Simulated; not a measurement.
## TiSi: the effect of functional

TiSi:

```
Ti Si
1.0
     3.82411    0.00000    0.00000
     0.00000    1.81866    2.15365
     0.00000   -1.81866    2.15365
Ti Si
1 1
Direct
  0.00000 0.04484 0.04484
  0.50000 0.55666 0.55666
```

The cell comes from a database or a generator and needn't be the stable form of this composition.

The cell isn't the ideal one: volume scaled by 1.02.

Alike in all runs:

```yaml
Program: an electronic-structure code
Task: single point
Potentials_or_basis: built-in PAW
k_mesh: 7 × 10 × 10
Occupations: fermi-dirac, width 0.05 eV
Spin: no spin polarisation
```

Question: One run gave: pressure -4.5 GPa; largest force 0.04 eV/Å. Which functional did it use?
A. PBEsol
B. LDA
C. r2SCAN

Answer: C.

```tsv
functional	cutoff	pressure (GPa)	largest force (eV/Å)
LDA	420 eV (not typed: the program's choice for these potentials)	-10.3	0.03
PBEsol	420 eV (not typed: the program's choice for these potentials)	-6.9	0.04
r2SCAN	500 eV (not typed: the program's choice for these potentials)	-4.5	0.04
```

Caveats: the PAW data sets come from PBE, with cores solved anew for the run's functional, which leaves a small shift of forces and pressure.

Wall times with 2 atoms in the input: PBEsol single point, 5.5 s; LDA single point, 5.6 s; r2SCAN single point, 18 s. They ran on 2 threads of Intel Xeon at 2.5 GHz (Skylake/Cascade Lake). The times give a sense of scale, and aren't a controlled comparison. The hosts were shared, and the program was a development build.
